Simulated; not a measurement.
Density of states of In2Te3 (Imm2, a = 4.460 Å, b = 13.401 Å, c = 6.397 Å, α = 90.00°, β = 90.00°, γ = 90.00°), in states per eV and primitive cell, averaged over bins of 0.5 eV. Computed with DFT PBE, scalar-relativistic, plane waves, PAW.

Settings: cutoff 420 eV, Γ-centred mesh 10×10×10 on the computed 5-atom cell, Gaussian smearing of 0.01 eV; no spin polarisation.

The cell is relaxed at this level. The states (both spins) are summed by tetrahedra on a 15×15×15 mesh at the self-consistent density. Energies are bin centres; the table starts no lower than −8 eV and ends at 6 eV, or lower where the solved bands end.

The gap is 0.11 eV at this level, with the zero inside it.

```tsv
E − E_F (eV)	total	Te 5p	In 5p	In 5s	Te 5s
-5.90	4.52	1.88	0.16	2.26	0.19
-5.40	1.77	0.74	0.08	0.77	0.18
-4.90	1.71	0.75	0.09	0.65	0.21
-4.40	0.00	0.00	0.00	0.00	0.00
-3.90	0.42	0.27	0.13	0.00	0.01
-3.40	4.34	2.92	1.25	0.06	0.06
-2.90	5.02	3.64	1.14	0.10	0.08
-2.40	6.02	4.73	1.07	0.08	0.07
-1.90	4.67	3.75	0.67	0.06	0.13
-1.40	3.91	3.27	0.44	0.03	0.11
-0.90	2.20	2.02	0.10	0.02	0.03
-0.40	1.38	1.30	0.05	0.01	0.01
0.10	0.06	0.05	0.00	0.00	0.00
0.60	0.95	0.45	0.09	0.33	0.05
1.10	4.08	2.04	0.38	1.36	0.14
1.60	3.00	1.40	0.46	0.89	0.11
2.10	1.19	0.27	0.63	0.07	0.10
2.60	2.91	0.59	1.73	0.04	0.22
3.10	3.90	0.86	2.30	0.08	0.15
3.60	4.25	0.85	2.49	0.06	0.16
```

The columns after the total are the main Löwdin projections on the occupied valence shells of the potentials; 1 other is left out. The rest of the total lies in those, in shells that are empty in the free atom, which aren't projected, and between the atoms.

Spin-orbit coupling is left out, which matters for the bands of heavy elements.

Whether In2Te3 exists in this form wasn't checked.

Timing: 3 timed runs behind this needed 10 s to 11 min of wall time each, on one thread (processor not recorded). Among them: PBE single point, 11 min. The program was a development build.
